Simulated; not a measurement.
Input for the program (plane-wave DFT, PAW):

```yaml
crystal:
  lattice:
    - [4.4928955457, 0.0, 0.0]
    - [0.0, 4.4928955457, 0.0]
    - [0.0, 0.0, 4.4928955457]
  atoms:
    - { symbol: Rb, position: [0.0, 0.0, 0.0] }
    - { symbol: Cd, position: [0.5, 0.5, 0.5] }
    - { symbol: F, position: [0.0, 0.5, 0.5] }
    - { symbol: F, position: [0.5, 0.0, 0.5] }
    - { symbol: F, position: [0.5, 0.5, 0.0] }
basis:
  ecutwfc: 420
kpoints:
  mp_grid: { grid: [6, 6, 6] }
  band_path:
    path:
      - [[0.0, 0.0, 0.0], [0.0, 0.5, 0.0], [0.5, 0.5, 0.0], [0.0, 0.0, 0.0], [0.5, 0.5, 0.5], [0.0, 0.5, 0.0]]
      - [[0.5, 0.5, 0.5], [0.5, 0.5, 0.0]]
    npoints: 14
hamiltonian:
  xc: lda
scf:
  occupations: { method: gaussian, width: 0.02 }
  n_extra_bands: 12
output:
  forces: true
  stress: true
  eigenvalues: true
  populations: true
  dos: { projected: true, de: 0.02, nscf_kmesh: { grid: [9, 9, 9] } }
  bader: true
  write_density: true
  write_potential: true
  elf: true
  volumetric_format: npy
```

Launched with
```bash
dft run input.yaml --threads 1 --pin off --max-ram 2560MiB --backend cpu --events-out ev --progress --plain --runs-dir out
```

These are results of DFT LDA, scalar-relativistic, plane waves, PAW, not measurements.

Abridged output:

```
scf.n_extra_bands = 12 over 25 filled bands (N_el = 50.0): the run solves 37 bands
Pseudopotentials: kind: paw
Pseudopotential: Rb, paw, valence charge 9, recommended cutoff 420 eV (normal)
Pseudopotential: Cd, paw, valence charge 20, recommended cutoff 420 eV (normal)
Pseudopotential: F, paw, valence charge 7, recommended cutoff 420 eV (normal)
Functional definition: SPW92
Crystal: 5 atoms, lattice volume = 90.694 Å³
Basis set: ecut = 420 eV, 1791 PW (Γ)
Bands: 37, of which v1, the nominal top of the filled ones, is band 25 counted from 1 (24 counted from 0)
Symmetry: 48 space group operations
Space group: Pm-3m (ITA 221), of the structure as read, at distance tolerance 4.5e-5 Å
k-points: 20 of 216
Initial density: superposition of atomic densities (neutral atoms: chi_scale 0, normalization atom), corrected by the library's trained network
Initial wavefunctions: pseudopotential atomic-orbital guess
Functional: x = slater, c = lda
SCF iter   1: F=—  HF=-13673.578110 eV  |F-HF|=—  |Δ(HF+E_count)|=         —  Δρ=1.83e-2  dr2=2.25e-1  ethr=1.77e-3  ⟨swp⟩=6.0  Hψ=3282  notcnv=0  defer=19
SCF iter   2: F=—  HF=-13673.517868 eV  |F-HF|=—  |Δ(HF+E_count)|=   6.02e-2  Δρ=5.86e-3  dr2=1.14e-2  ethr=4.49e-4  ⟨swp⟩=2.5  Hψ=1410  notcnv=0  defer=112
SCF iter   3: F=—  HF=-13673.514710 eV  |F-HF|=—  |Δ(HF+E_count)|=   3.16e-3  Δρ=1.98e-3  dr2=2.22e-3  ethr=2.29e-5  ⟨swp⟩=2.1  Hψ=1134  notcnv=0  defer=120
SCF iter   4: F=—  HF=-13673.514165 eV  |F-HF|=—  |Δ(HF+E_count)|=   5.45e-4  Δρ=6.63e-4  dr2=2.72e-4  ethr=4.44e-6  ⟨swp⟩=1.0  Hψ=620  notcnv=0  defer=120
SCF iter   5: F=—  HF=-13673.514104 eV  |F-HF|=—  |Δ(HF+E_count)|=   6.06e-5  Δρ=1.01e-4  dr2=7.81e-6  ethr=5.43e-7  ⟨swp⟩=2.0  Hψ=727  notcnv=0  defer=120
SCF iter   6: F=—  HF=-13673.514122 eV  |F-HF|=—  |Δ(HF+E_count)|=   1.79e-5  Δρ=2.09e-5  dr2=3.17e-7  ethr=1.56e-8  ⟨swp⟩=2.0  Hψ=752  notcnv=0  defer=120
SCF iter   7: F=-13673.514122 eV  HF=-13673.514122 eV  |F-HF|=6.62e-9  |Δ(HF+E_count)|=   1.65e-8  Δρ=4.71e-6  dr2=1.41e-8  ethr=2.00e-10  ⟨swp⟩=14.8  Hψ=5614  notcnv=0
SCF 1 converged in 7 iterations: F = -13673.514122 eV  dr2 = 1.41e-8
SCF converged after 7 iterations
Free energy (F): -13673.514122 eV
Harris-Foulkes:  -13673.514122 eV  (|F-HF|=6.62e-9)
Internal energy: -13673.514122 eV  (E = F + TS)
E sigma→0 (E₀):  -13673.514122 eV
Fermi energy:    4.704141 eV
--- Per-component energies (eV) ---
  E_band       = -687.573199
  E_kinetic    = 1309.816869
  E_local      = -6571.390931  (includes V_loc(G=0)·N_el)
  E_nonlocal   = 448.359562
  E_hartree    = 2784.843550
  E_xc         = -536.367571
  E_vxc        = -657.811910  (∫ρ·V_xc dr)
  E_paw        = -7035.735033  (= ΣΔE_a)
  E_vpaw       = -786.235647  (= ΣTr[D̂ρ^β])
  E_aug_tail   = 0.006057  (compensation charges beyond the density's cutoff)
  E_ewald      = -4074.424209
  E_core_change = 1.377583  (= ΣΔE_core)
  E_smearing   =  0.000000  (= −TS)
--- Forces (eV/Å), atoms counted from 1 ---
  atom   1  Rb     0.00000000     0.00000000     0.00000000
  atom   2  Cd     0.00000000     0.00000000     0.00000000
  atom   3  F      0.00000000     0.00000000     0.00000000
  atom   4  F      0.00000000     0.00000000     0.00000000
  atom   5  F      0.00000000     0.00000000     0.00000000
--- Stress (GPa, compression-positive) ---
       -6.399834       0.000000       0.000000
        0.000000      -6.399834       0.000000
        0.000000       0.000000      -6.399834
  P = ⅓ Tr σ = -6.3998 GPa (-63.998 kbar)
--- Band table (eV; the first three rows and the last of 20) ---
  k-point 0: bands = ["-95.4257", "-56.6063", "-56.6063", "-56.6063", "-20.2694", "-16.7796", "-16.5242", "-16.5242", "-4.3494", "-4.3494", "-4.3494", "-1.6663", "-1.6663", "-1.6663", "-1.2968", "-1.2968", "0.3483", "0.3483", "0.3483", "1.8641", "1.8641", "1.8641", "1.9689", "1.9689", "1.9689", "6.1292", "11.3831", "11.3831", "11.8302", "13.9780", "13.9780", "13.9780", "15.1572", "15.1572", "15.1572", "21.7122", "21.7122"]
  k-point 1: bands = ["-95.4257", "-56.6063", "-56.6063", "-56.6063", "-20.2654", "-16.7635", "-16.5281", "-16.5236", "-4.3617", "-4.3402", "-4.3402", "-1.7630", "-1.7000", "-1.7000", "-1.6655", "-1.2965", "0.3654", "0.3654", "0.7399", "1.8299", "1.8512", "1.8691", "1.8691", "1.9744", "1.9744", "6.5966", "11.4080", "11.5635", "12.0569", "13.7033", "13.7033", "14.0350", "15.2809", "15.6441", "15.6441", "20.4287", "20.4287"]
  k-point 2: bands = ["-95.4257", "-56.6064", "-56.6063", "-56.6063", "-20.2574", "-16.7320", "-16.5350", "-16.5223", "-4.3861", "-4.3218", "-4.3218", "-2.3919", "-1.7632", "-1.7632", "-1.6640", "-1.2960", "0.3921", "0.3921", "1.1949", "1.6679", "1.7646", "1.8550", "1.8550", "2.0133", "2.0133", "7.7131", "10.8381", "11.9530", "13.2015", "13.3751", "13.3751", "14.1597", "15.6356", "16.5763", "16.5763", "18.7254", "18.9746"]
  k-point 19: bands = ["-95.4257", "-56.6064", "-56.6064", "-56.6064", "-20.2349", "-16.5410", "-16.5410", "-16.5410", "-4.5417", "-4.5417", "-4.5417", "-2.8347", "-2.8347", "-1.9051", "-1.9051", "-1.9051", "-1.4036", "1.8464", "1.8464", "1.8464", "2.2502", "2.2502", "2.2502", "3.2790", "3.2790", "10.7274", "10.7274", "10.7274", "11.4169", "13.9933", "15.0768", "15.0768", "15.0768", "15.6935", "15.6935", "17.1432", "17.1432"]
--- Löwdin populations: 5 sites ---
  site symbol q [e]
     0     Rb      8.1933
     1     Cd     18.4586
     2      F      7.7068
     3      F      7.7068
     4      F      7.7068
  spilling = 0.004554 (of n_electrons = 50.000000)
--- Bader charges: 5 sites ---
  site symbol charge [e]  shift [e]
     0     Rb      0.8961     0.0000
     1     Cd      1.3978     0.0025
     2      F     -0.7647     0.0008
     3      F     -0.7647     0.0008
     4      F     -0.7647     0.0008
  estimated error of the sums over rays = 2.3e-4 e
```

The calculation finished and met its thresholds.

It took 39 s on 1 thread of Arm Neoverse V1, on a shared host, peak memory 0.4 GiB.